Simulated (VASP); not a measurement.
# Cs2S (Pnma) in VASP: single point with PBE

Aim: the single point of Cs2S with PBE.

Everything below comes from runs of VASP 6.6.1. Logs are shortened: lines on timing, memory, paths and dates and some standing lists are left out, and cuts for length are marked.

### 1 Starting point

Symmetry: Pnma, No. 62, orthorhombic system. Conventional cell: a = 8.679 Å, b = 5.390 Å, c = 10.505 Å, α = 90.00°, β = 90.00°, γ = 90.00°. Around Cs (site symmetry m) lie 3 S at 3.53 to 3.62 Å. Cs (site symmetry m) has 4 S at 3.42 to 3.49 Å as nearest neighbours. Around S (site symmetry m) lie 7 Cs at 3.42 to 3.62 Å.

The cell comes from a database or a generator and needn't be the stable form of this composition.

### 2 Single point, PBE

INCAR reads:

```
PREC = Accurate
ENCUT = 520
EDIFF = 1E-6
ISMEAR = 0
SIGMA = 0.1
LREAL = False
LASPH = True
NELM = 100
ALGO = Fast
ISIF = 2
LWAVE = False
LCHARG = False
GGA = PE
NBANDS = 60
```

KPOINTS reads:

```
Automatic mesh
0
Gamma
  2 4 2
```

POSCAR reads:

```
Cs2S
1.0
    8.6788911800      0.0000000000      0.0000000000
    0.0000000000      5.3896222100      0.0000000000
    0.0000000000      0.0000000000     10.5052614200
Cs S
8 4
Direct
    0.4757937500      0.7500000000      0.3288761100
    0.5242062200      0.2500000000      0.6711238600
    0.9757937800      0.7500000000      0.1711238800
    0.0242062400      0.2500000000      0.8288761400
    0.3551543400      0.7500000000      0.9259094000
    0.6448456600      0.2500000000      0.0740905800
    0.8551543400      0.7500000000      0.5740906000
    0.1448456600      0.2500000000      0.4259094300
    0.2547015800      0.7500000000      0.6108907500
    0.7452983900      0.2500000000      0.3891092800
    0.7547016100      0.7500000000      0.8891092500
    0.2452984200      0.2500000000      0.1108907200
```

Potentials or basis: VASP PAW PBE potentials, release 64 (Cs_sv, S).

The run is started by

```bash
$ cat potpaw_PBE.64/Cs_sv/POTCAR potpaw_PBE.64/S/POTCAR > POTCAR
$ mpirun -np 1 vasp_std > vasp.out
```

OUTCAR:

```text
PREC = Accurate
   ENCUT = 520
   EDIFF = 1E-6
   ISMEAR = 0
   LREAL = False
   LASPH = True
   NELM = 100
   ISIF = 2
   GGA = PE

 ion  position               nearest neighbor table
   1  0.476  0.750  0.329-
   2  0.524  0.250  0.671-
   3  0.976  0.750  0.171-
   4  0.024  0.250  0.829-
   5  0.355  0.750  0.926-
   6  0.645  0.250  0.074-
   7  0.855  0.750  0.574-
   8  0.145  0.250  0.426-
   9  0.255  0.750  0.611-
  10  0.745  0.250  0.389-
  11  0.755  0.750  0.889-
  12  0.245  0.250  0.111-

  LATTYP: Found a simple orthorhombic cell.
 ALAT       =     5.3896222100
 B/A-ratio  =     1.6102967596
 C/A-ratio  =     1.9491647115

  Lattice vectors:

 A1 = (   0.0000000000,  -5.3896222100,   0.0000000000)
 A2 = (   8.6788911800,   0.0000000000,   0.0000000000)
 A3 = (   0.0000000000,   0.0000000000,  10.5052614200)

Analysis of symmetry for initial positions (statically):
=====================================================================
 Subroutine PRICEL returns:
 Original cell was already a primitive cell.

 Routine SETGRP: Setting up the symmetry group for a
 simple orthorhombic supercell.

 Subroutine GETGRP returns: Found  8 space group operations
 (whereof  2 operations were pure point group operations)
 out of a pool of  8 trial point group operations.

The static configuration has the point symmetry S_2 .
 The point group associated with its full space group is D_2h.

Analysis of symmetry for dynamics (positions and initial velocities):
=====================================================================
 Subroutine PRICEL returns:
 Original cell was already a primitive cell.

 Routine SETGRP: Setting up the symmetry group for a
 simple orthorhombic supercell.

 Subroutine GETGRP returns: Found  8 space group operations
 (whereof  2 operations were pure point group operations)
 out of a pool of  8 trial point group operations.

The dynamic configuration has the point symmetry S_2 .
 The point group associated with its full space group is D_2h.

 Subroutine INISYM returns: Found  8 space group operations
 (whereof  2 operations are pure point group operations),
 and found     1 'primitive' translations

----------------------------------------------------------------------------------------

                                     Primitive cell

  volume of cell :     491.3935

  direct lattice vectors                    reciprocal lattice vectors
     8.678891180  0.000000000  0.000000000     0.115222092  0.000000000  0.000000000
     0.000000000  5.389622210  0.000000000     0.000000000  0.185541762  0.000000000
     0.000000000  0.000000000 10.505261420     0.000000000  0.000000000  0.095190397

  length of vectors
     8.678891180  5.389622210 10.505261420     0.115222092  0.185541762  0.095190397

  position of ions in fractional coordinates (direct lattice)
     0.475793750  0.750000000  0.328876110
     0.524206220  0.250000000  0.671123860
     0.975793780  0.750000000  0.171123880
     0.024206240  0.250000000  0.828876140
     0.355154340  0.750000000  0.925909400
     0.644845660  0.250000000  0.074090580
     0.855154340  0.750000000  0.574090600
     0.144845660  0.250000000  0.425909430
     0.254701580  0.750000000  0.610890750
     0.745298390  0.250000000  0.389109280
     0.754701610  0.750000000  0.889109250
     0.245298420  0.250000000  0.110890720

  ion indices of the primitive-cell ions
   primitive index   ion index
                 1           1
                 2           2
                 3           3
                 4           4
                 5           5
                 6           6
                 7           7
                 8           8
                 9           9
                10          10
                11          11
                12          12

----------------------------------------------------------------------------------------

 KPOINTS: Automatic mesh

Automatic generation of k-mesh.
 Grid dimensions read from file:
 generate k-points for:    2    4    2

 Generating k-lattice:

  Cartesian coordinates                     Fractional coordinates (reciprocal lattice)
     0.057611046  0.000000000  0.000000000     0.500000000  0.000000000  0.000000000
     0.000000000  0.046385440  0.000000000     0.000000000  0.250000000  0.000000000
     0.000000000  0.000000000  0.047595198     0.000000000  0.000000000  0.500000000

  Length of vectors
     0.057611046  0.046385440  0.047595198

  Shift w.r.t. Gamma in fractional coordinates (k-lattice)
     0.000000000  0.000000000  0.000000000

 Subroutine IBZKPT returns following result:
 ===========================================

 Found     12 irreducible k-points:

 Following reciprocal coordinates:
            Coordinates               Weight
  0.000000  0.000000  0.000000      1.000000
  0.500000  0.000000  0.000000      1.000000
  0.000000  0.250000  0.000000      2.000000
  0.500000  0.250000  0.000000      2.000000
  0.000000  0.500000  0.000000      1.000000
  0.500000  0.500000  0.000000      1.000000
  0.000000  0.000000  0.500000      1.000000
  0.500000  0.000000  0.500000      1.000000
  0.000000  0.250000  0.500000      2.000000
  0.500000  0.250000  0.500000      2.000000
  0.000000  0.500000  0.500000      1.000000
  0.500000  0.500000  0.500000      1.000000
   k-points           NKPTS =     12   k-points in BZ     NKDIM =     12   number of bands    NBANDS=     60
   number of dos      NEDOS =    301   number of ions     NIONS =     12
   total plane-waves  NPLWV = 224000
   dimension x,y,z NGX =    70 NGY =   40 NGZ =   80
   dimension x,y,z NGXF=   140 NGYF=   80 NGZF=  160
   ions per type =               8   4
   NGX,Y,Z   is equivalent  to a cutoff of  13.41, 12.34, 12.66 a.u.
   NGXF,Y,Z  is equivalent  to a cutoff of  26.82, 24.68, 25.32 a.u.
 SYSTEM =  unknown system
   PREC   = accura    normal or accurate (medium, high low for compatibility)
   ISTART =      0    job   : 0-new  1-cont  2-samecut
   ICHARG =      2    charge: 1-file 2-atom 10-const
   ISPIN  =      1    spin polarized calculation?
   LNONCOLLINEAR =      F non collinear calculations
   LSORBIT =      F    spin-orbit coupling
   LASPH  =      T    aspherical Exc in radial PAW
   ENCUT  =  520.0 eV  38.22 Ry    6.18 a.u.  16.14 10.02 19.53*2*pi/ulx,y,z
   NELM   =    100;   NELMIN=  2; NELMDL= -5     # of ELM steps
   EDIFF  = 0.1E-05   stopping-criterion for ELM
   LREAL  =      F    real-space projection
   EDIFFG = 0.1E-04   stopping-criterion for IOM
   NSW    =      0    number of steps for IOM
   IBRION =     -1    ionic relax: 0-MD 1-quasi-New 2-CG
   NFREE  =      0    steps in history (QN), initial steepest desc. (CG)
   ISIF   =      2    stress and relaxation
   ISYM   =      2    0-nonsym 1-usesym 2-fastsym
   POTIM  = 0.5000    time-step for ionic-motion
   TEBEG  =    0.0;   TEEND  =   0.0 temperature during run
   PSTRESS=    0.0 pullay stress
   NELECT =      96.0000    total number of electrons
   NUPDOWN=      -1.0000    fix difference up-down
   EMIN   =  10.00;   EMAX   =-10.00  energy-range for DOS
   EFERMI =   0.00;   METHOD = LEGACY
   ISMEAR =     0;   SIGMA  =   0.10  broadening in eV -4-tet -1-fermi 0-gaus
   EFERMI_NEDOS =   21; number of points for ismear=-14 and -15
   IALGO  =     68    algorithm
   IMIX   =      4    mixing-type and parameters
     AMIX     =   0.40;   BMIX     =  1.00
     AMIX_MAG =   1.60;   BMIX_MAG =  1.00
  volume/ion in A,a.u.               =      40.95       276.34
  Fermi-wavevector in a.u.,A,eV,Ry     =   0.949924  1.795096 12.277288  0.902355
  Thomas-Fermi vector in A             =   2.078252
   LORBIT       =      0    0 simple, 1 ext, 2 COOP (PROOUT), +10 PAW based schemes
   GGA     = PE    functional components
   LHFCALC =     F    Hartree Fock is set to
   AEXX    =    0.0000 exact exchange contribution
   IVDW    =     0    specifies the selected vdW correction
   LEPSILON=     F    determine dielectric tensor
   LRPA    =     F    only Hartree local field effects (RPA)
 non-spin polarized calculation
 RMM-DIIS sequential band-by-band and
 Gauss-broadening in eV      SIGMA  =   0.10
  energy-cutoff  :      520.00
  volume of cell :      491.39
 maximum number of plane-waves:     13276
 NGX is ok and might be reduce to    70
   NGX = 33   NGY = 21   NGZ = 39

 number of electron      96.0000007 magnetization

 Free energy of the ion-electron system (eV)
  ---------------------------------------------------
  ext. energy  EPLUGINS =         0.00000000
  ---------------------------------------------------
  free energy    TOTEN  =       -35.16485947 eV

  energy without entropy =      -35.16485947  energy(sigma->0) =      -35.16485947

 E-fermi :   1.8289     XC(G=0):  -7.9935

 val. band max:        1.3603993476   @ k =   0.0000   0.0000   0.0000
 cond. band min:       3.5480247012   @ k =   0.0000   0.0000   0.0000
 fundamental gap:      2.1876253536
 Fermi energy:         1.8289342241

 k-point     1 :       0.0000    0.0000    0.0000
  band No.  band energies     occupation
      1     -20.2475      2.00000
      2     -20.1962      2.00000
      3     -20.1947      2.00000
      4     -20.1691      2.00000
      5     -19.9345      2.00000
      6     -19.9011      2.00000
[... 52 lines left out ...]
     59       5.5871      0.00000
     60       5.8528      0.00000

 k-point     2 :       0.5000    0.0000    0.0000
  band No.  band energies     occupation
      1     -20.2201      2.00000
      2     -20.2201      2.00000
      3     -20.1835      2.00000
      4     -20.1835      2.00000
      5     -19.9250      2.00000
      6     -19.9250      2.00000
[... 619 lines left out ...]
     59       6.0867      0.00000
     60       6.0962      0.00000

 k-point    12 :       0.5000    0.5000    0.5000
  band No.  band energies     occupation
      1     -20.1891      2.00000
      2     -20.1891      2.00000
      3     -20.1891      2.00000
      4     -20.1891      2.00000
      5     -19.8824      2.00000
      6     -19.8824      2.00000
[... 52 lines left out ...]
     59       5.8912      0.00000
     60       6.4649      0.00000

------------------------ aborting loop because EDIFF is reached ----------------------------------------

  FORCE on cell =-STRESS in cart. coord.  units (eV):
  Direction    XX          YY          ZZ          XY          YZ          ZX
  --------------------------------------------------------------------------------------
  -------------------------------------------------------------------------------------
  Total        1.4893567      1.2204991      1.0634786      0.0000000      0.0000000      0.0000000
  in kB        4.8560135      3.9794094      3.4674475      0.0000000      0.0000000      0.0000000
  external PRESSURE =       4.1009568 kB  Pullay stress =       0.0000000 kB

 VOLUME and BASIS-vectors are now :
 -----------------------------------------------------------------------------
  energy-cutoff  :      520.00
  volume of cell :      491.39
      direct lattice vectors                 reciprocal lattice vectors
     8.678891180  0.000000000  0.000000000     0.115222092  0.000000000  0.000000000
     0.000000000  5.389622210  0.000000000     0.000000000  0.185541762  0.000000000
     0.000000000  0.000000000 10.505261420     0.000000000  0.000000000  0.095190397

 POSITION                                       TOTAL-FORCE (eV/Angst)
 -----------------------------------------------------------------------------------
      4.12936      4.04222      3.45493         0.007794      0.000000      0.036774
      4.54953      1.34741      7.05033        -0.007794      0.000000     -0.036774
      8.46881      4.04222      1.79770         0.007794      0.000000     -0.036774
      0.21008      1.34741      8.70756        -0.007794      0.000000      0.036774
      3.08235      4.04222      9.72692        -0.007261      0.000000     -0.003067
      5.59655      1.34741      0.77834         0.007261      0.000000      0.003067
      7.42179      4.04222      6.03097        -0.007261      0.000000      0.003067
      1.25710      1.34741      4.47429         0.007261      0.000000     -0.003067
      2.21053      4.04222      6.41757         0.009720      0.000000     -0.024984
      6.46836      1.34741      4.08769        -0.009720      0.000000      0.024984
      6.54997      4.04222      9.34033         0.009720      0.000000      0.024984
      2.12892      1.34741      1.16494        -0.009720      0.000000     -0.024984
 -----------------------------------------------------------------------------------
    total drift:                                0.000793     -0.000022     -0.000665

  FREE ENERGIE OF THE ION-ELECTRON SYSTEM (eV)
  ---------------------------------------------------
  free  energy   TOTEN  =       -35.1648594719 eV

  energy  without entropy=      -35.1648594719  energy(sigma->0) =      -35.16485947
```

Wall time 8.5 min (1 thread of Intel Xeon Platinum 8559C (Emerald Rapids), shared host); peak memory 0.64 GiB.

What came out:

- Free energy: -35.1649 eV
- Pressure: 0.4 GPa
- Largest force: 0.038 eV/Å
- Band gap on the k mesh: 2.19 eV, direct

Forces on the atoms (eV/Å):
```
Cs   0.008  0.000  0.037
Cs  -0.008  0.000 -0.037
Cs   0.008  0.000 -0.037
Cs  -0.008  0.000  0.037
Cs  -0.007  0.000 -0.003
Cs   0.007  0.000  0.003
Cs  -0.007  0.000  0.003
Cs   0.007  0.000 -0.003
S    0.010  0.000 -0.025
S   -0.010  0.000  0.025
S    0.010  0.000  0.025
S   -0.010  0.000 -0.025
```

Levels at points of the mesh, in eV from the valence-band top:
| k point | band 45 | band 46 | band 47 | band 48 | band 49 | band 50 | band 51 | band 52 |
| --- | --- | --- | --- | --- | --- | --- | --- | --- |
| (0.00, 0.00, 0.00) | -0.35 | -0.26 | -0.09 | 0.00 | 2.19 | 2.69 | 3.29 | 3.38 |
| (0.50, 0.00, 0.00) | -0.20 | -0.20 | -0.19 | -0.19 | 3.06 | 3.06 | 3.39 | 3.39 |
| (0.00, 0.50, 0.00) | -0.14 | -0.14 | -0.01 | -0.01 | 3.29 | 3.29 | 3.53 | 3.53 |
| (0.50, 0.50, 0.00) | -0.08 | -0.08 | -0.08 | -0.08 | 3.68 | 3.68 | 3.68 | 3.68 |
| (0.00, 0.00, 0.50) | -0.17 | -0.17 | -0.17 | -0.17 | 3.04 | 3.04 | 3.22 | 3.22 |
| (0.50, 0.00, 0.50) | -0.26 | -0.26 | -0.20 | -0.20 | 3.32 | 3.32 | 3.39 | 3.39 |
| (0.00, 0.50, 0.50) | -0.17 | -0.17 | -0.14 | -0.14 | 3.32 | 3.32 | 3.50 | 3.50 |
| (0.50, 0.50, 0.50) | -0.17 | -0.17 | -0.17 | -0.17 | 3.74 | 3.74 | 3.74 | 3.74 |

Caveat: spin-orbit coupling is left out, which moves the levels of the heavy elements.
